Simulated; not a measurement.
Crystal: YbNi2.

```xyz
6
Lattice="0.0000 3.5495 3.5495 3.5495 0.0000 3.5495 3.5495 3.5495 0.0000" Properties=species:S:1:pos:R:3 pbc="T T T"
Yb    5.3243    5.3243    5.3243
Yb    3.5495    3.5495    3.5495
Ni    2.6621    0.8874    2.6621
Ni    2.6621    2.6621    0.8874
Ni    0.8874    2.6621    2.6621
Ni    0.8874    0.8874    0.8874
```

Base run:

- Program: an electronic-structure code
- Functional: PBEsol
- Potentials or basis: built-in PAW
- Cutoff: 420 eV
- Density cutoff: 1680 eV
- k mesh: 7 × 7 × 7
- Occupations: fermi-dirac, width 0.05 eV
- Spin: collinear spin, ferromagnetic start
- Starting moments: [1.0, 1.0, 1.0, 1.0, 1.0, 1.0] μB

Its results: band gap on the k mesh none (metal or under the smearing width); pressure -4.7 GPa; net moment 0.00 μB per cell.

**Question.** After a change of settings the same cell gave: band gap on the k mesh none (metal or under the smearing width); pressure 7.7 GPa; net moment 0.00 μB per cell. Which change was it?
A. functional from PBEsol to LDA
B. functional from PBEsol to BLYP
C. functional from PBEsol to r2SCAN; cutoff from 420 eV to 500 eV; density cutoff from 1680 eV to 2000 eV

**Answer.** B.

BLYP binds less tightly than PBEsol, so the same cell stands under more pressure.

Caveats: spin-orbit coupling is left out, which moves the levels of the heavy elements; without U or exact exchange the f levels are misplaced, which can close gaps and shift moments and volumes; the PAW data sets come from PBE, with cores solved anew for the run's functional, which leaves a small shift of forces and pressure; the potentials were made for another functional, which shifts forces and pressure (some runs).

Not every run made on this cell is shown here.

Timing: 6 timed runs behind this (inputs of 6 atoms) took 38 s to 6 min of wall time each (median 3.5 min), on 2 threads of various Arm Neoverse and Intel Xeon processors. For example: BLYP band structure, 38 s; LDA band structure, 2.2 min; PBEsol band structure, 2.3 min; r2SCAN band structure, 4.8 min. Each time covers all that its run computed. The hosts were shared with other jobs. The program was a development build.
